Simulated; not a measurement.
PbS: the effect of functional

Crystal: PbS.

```
Pb S
1.0
     2.08411    1.20326    3.40526
    -2.08411    1.20326    3.40526
     0.00000   -2.40652    3.40526
Pb S
1 1
Cartesian
  0.0000 0.0000 10.0173
  0.0000 0.0000 4.8529
```

The cell is a database's computed one.

The cell isn't the ideal one: volume scaled by 0.96.

Alike in all runs:

```yaml
Program: an electronic-structure code
Task: single point
Potentials_or_basis: all-electron LAPW, scalar-relativistic
Cutoff: 184 eV (chosen from the basis error)
Basis_error_allowed: 0.001 eV/atom
k_mesh: 8 × 8 × 8
Occupations: fermi-dirac, width 0.05 eV
Spin: no spin polarisation
```

```csv
functional,gap on the mesh (eV),pressure (GPa),largest force (eV/Å)
LDA,0.19,-1.5,0.02
PBEsol,?,?,?
r2SCAN,0.55,2.6,0.03
```

Q: What does the run with functional PBEsol give?

A: gap on the mesh 0.21 eV; pressure 0.2 GPa; largest force 0.03 eV/Å.

Caveats: spin-orbit coupling is left out, which as a rule narrows the gap of such compounds by several tenths of an eV.

A k mesh can miss the band edges.

Runs at the PBE level aren't shown here.

Wall-clock times with 2 atoms in the input: LDA single point, 14 s; PBEsol single point, 15 s; r2SCAN single point, 19 s. They ran on one thread of Intel Xeon Platinum 8488C (Sapphire Rapids). This isn't a like-for-like benchmark. The hosts were shared, so the times are rough. The program was a development build.
